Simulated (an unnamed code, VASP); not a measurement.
## SiRu: VASP beside the unnamed code

Contents of INCAR:

```
PREC = Accurate ; ENCUT = 520
EDIFF = 1E-6 ; ISMEAR = 0
SIGMA = 0.1 ; LREAL = F
LASPH = T ; NELM = 100
ALGO = Fast ; ISIF = 2
LWAVE = F ; LCHARG = F
GGA = PS ; NBANDS = 16
```

File KPOINTS:

```
regular mesh
0
Gamma
  12 12 12
```

File POSCAR:

```
SiRu
1.0
    2.9161240700      0.0000000000      0.0000000000
    0.0000000000      2.9161240700      0.0000000000
    0.0000000000      0.0000000000      2.9161240700
Si Ru
1 1
Direct
    0.4763315969      0.4943589506      0.5189875323
    0.0000000000      0.0000000000      0.0000000000
```

Input for the unnamed code:

```yaml
crystal:
  lattice:
    - [2.91612407, 0.0, 0.0]
    - [0.0, 2.91612407, 0.0]
    - [0.0, 0.0, 2.91612407]
  atoms:
    - { symbol: Si, position: [0.4763315969, 0.4943589506, 0.5189875323] }
    - { symbol: Ru, position: [0.0, 0.0, 0.0] }
basis:
  ecutwfc: 420
kpoints:
  mp_grid: { grid: [12, 12, 12] }
hamiltonian:
  xc: pbesol
scf:
  occupations: { method: gaussian, width: 0.1 }
output:
  forces: true
  stress: true
  eigenvalues: true
```

Change from the starting cell: one atom moved.

Alike in both runs: task single point; functional PBEsol; k mesh 12 × 12 × 12; occupations gaussian, width 0.1 eV; no spin polarisation.

```csv
,VASP,unnamed code
version,VASP 6.6.1,unnamed code
potentials or method,"VASP PAW PBE potentials, release 64 (Si, Ru_pv)","scalar-relativistic, plane waves, PAW"
plane-wave cutoff (eV),520,420
valence electrons in the cell,18,20
```

```csv
,VASP,unnamed code,unnamed code less VASP
gap on the k mesh at the Fermi level (eV),none,none,-
pressure (GPa),-0.9,-1.0,-0.13
largest component of the traceless stress (GPa),1.02,1.00,-0.015
rms of the force components (eV/Å),0.241,0.234,-0.0070
```

Atom by atom the forces differ by 0.007 eV/Å (rms over components). A gap of «none» marks a metal or a gap that the smearing closes. The two sets of potentials don't hold the same shells in valence.

Caveats: the PAW data sets were made with another functional, which shifts forces and pressure a little (VASP).

Time and hardware:

|  | VASP | unnamed code |
| --- | --- | --- |
| wall time | not given | 64 s |
| run on | 1 core | 1 thread |
| processor | Intel Xeon 6975P-C (Granite Rapids) | not recorded |
| launch command | `mpirun -np 1 vasp_std > vasp.out` | `dft run input.yaml --threads 1 --pin off --max-ram 1331MiB --backend cpu --events-out ev --progress --plain --runs-dir out` |

Each time is that of a single run on a shared host, so it is rough. A time includes anything else that the run computed. The unnamed code was a development build.
